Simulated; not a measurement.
Debugging a calculation of the dielectric tensor and Born charges of CuI, space group P4/nmm (unnamed code through its Python package).

Run as a notebook:

**Cell 1**
```python
import dft as az
import numpy as np
```

**Cell 2**
```python
cell = (
    az.Lattice.from_parameters(4.0229, 4.0229, 5.6506, alpha=90.0, beta=90.0, gamma=90.0)
    .atom('Cu', (0.0, 0.0, 0.0))
    .atom('Cu', (0.5, 0.5, 0.0))
    .atom('I', (0.0, 0.5, 0.2913))
    .atom('I', (0.5, 0.0, 0.7087))
)
```

**Cell 3**
```python
cell.resolved().sites[-1]
```
Output:
```text
Site(symbol='I', position=(0.5, 0.0, 0.7087), moment=None, axis=None, held=None, saved=None)
```

**Cell 4**
```python
# an insulator: whole occupations
job = (
    cell.calculation()
    .functional(az.Functional.PBESOL)
    .basis(21 * az.Ha)
    .kpoints(6, 6, 4)
    .occupations('fermi_dirac')
    .dielectric()
)
result = job.run()
response = result.dielectric
eps = np.asarray(response.eps_inf)
```
Output:
```text
Traceback (most recent call last):
  File "<cell 4>", line 10, in <module>
    result = job.run()
  ...
dft.StepError: Γ-DFPT ε∞ and Z* are undefined for a ground state with partly filled bands, as here, since free carriers in a crystal screen a static homogeneous field. In a gapped crystal the cause is smearing tails, as with the default Fermi–Dirac width of 0.1 eV at gaps under some 2 eV. If the crystal has a gap, set `scf.occupations.method: fixed`, or, in a phonon run without `phonons.dynamical_quadrupoles`, leave `phonons.dielectric` out where the run then makes a separate unit-cell calculation, which fills bands by count (see `phonons.dielectric`). To request no field response, set to `false` whichever of `phonons.dynamical_quadrupoles` and `phonons.dielectric` is `true`, or `phonons.dielectric` where neither is, or remove the `dielectric:` section
The last result that the run could keep is in <dir> where next_state_free_energy_ev on a file's second line is a number, the run has left its state, where lower_state_in_no_save there is true it has gone on to a lower one that no save has, where lower_state_not_kept there is true it has shown a lower one that it does not keep, where withdrawn there is true it has taken that telling back, where relaxation_convergence_pending there is true the relaxation had not been seen to end on it, where checkpoint_pending there is true a resume need not go on from it, and where ended_on there is non_converged, with further_exchange_loops ahead (goes_on_to, as later_telling there has it, where it stands), the run gives no result, that one neither; one whose goes_on_to is unconverged_end is of a structure not shown to be relaxed.
```

Why does it end like this?

The fault: smearing under a field. Mended:

```diff
--- before
+++ after
@@
     .kpoints(6, 6, 4)
-    .occupations('fermi_dirac')
+    .occupations('fixed')
     .dielectric()
```

Notebook, run cell by cell (the value of a cell's last expression is shown):

(earlier cells as before)

**Cell 4**
```python
# an insulator: whole occupations
job = (
    cell.calculation()
    .functional(az.Functional.PBESOL)
    .basis(21 * az.Ha)
    .kpoints(6, 6, 4)
    .occupations('fixed')
    .dielectric()
)
result = job.run()
response = result.dielectric
eps = np.asarray(response.eps_inf)
```
Output:
```text
RunWarning: field response: inside a basis, on 10×10×8 points, no mesh in reach settles it: take ε∞, Z* and everything formed from them with what they may err, as stated (eps_inf_uncertainty, zstar_uncertainty_e), and compare with field_mesh: kpoints on a denser kpoints.mp_grid
```

**Cell 5**
```python
print('eps_inf')
print(np.round(eps, 3) + 0.0)
for index, (site, z) in enumerate(zip(result.lattice.sites, response.zstar_e)):
    print('Born charge tensor of', site.symbol, index)
    print(np.round(z, 3) + 0.0)
print(f'charge neutrality missed by {response.zstar_sum_residual_pre_e:.4f} e before the sum rule')
```
Output:
```text
eps_inf
[[7.548 0.    0.   ]
 [0.    7.548 0.   ]
 [0.    0.    7.234]]
Born charge tensor of Cu 0
[[0.97  0.    0.   ]
 [0.    0.97  0.   ]
 [0.    0.    0.851]]
Born charge tensor of Cu 1
[[0.97  0.    0.   ]
 [0.    0.97  0.   ]
 [0.    0.    0.851]]
Born charge tensor of I 2
[[-0.97   0.     0.   ]
 [ 0.    -0.97   0.   ]
 [ 0.     0.    -0.851]]
Born charge tensor of I 3
[[-0.97   0.     0.   ]
 [ 0.    -0.97   0.   ]
 [ 0.     0.    -0.851]]
charge neutrality missed by 0.0027 e before the sum rule
```

What to keep in mind:
- The Fermi level of a run with fixed occupations marks the highest occupied state on its mesh, not mid-gap.
- Averages over directions belong to no single polarisation, least of all in layered crystals.
- Without a Hubbard U or exact exchange, semilocal functionals often make such 3d compounds metallic or too weakly gapped.
- The mesh doesn't settle the field response to the digits printed.
- The starting cell is as deposited in a crystallographic database; the results hold for this polymorph, which needn't be the stable one.
- Warnings are shown shortened and without file and line.
- This is the electronic (clamped-ion) response; a semilocal gap that is too small tends to raise it. The typed mesh is that of the SCF; the response is solved on denser meshes that the run picks.
- Run time: 5.7 min on 1 thread of Arm Neoverse V1, on a shared host, peak memory 1.8 GiB.
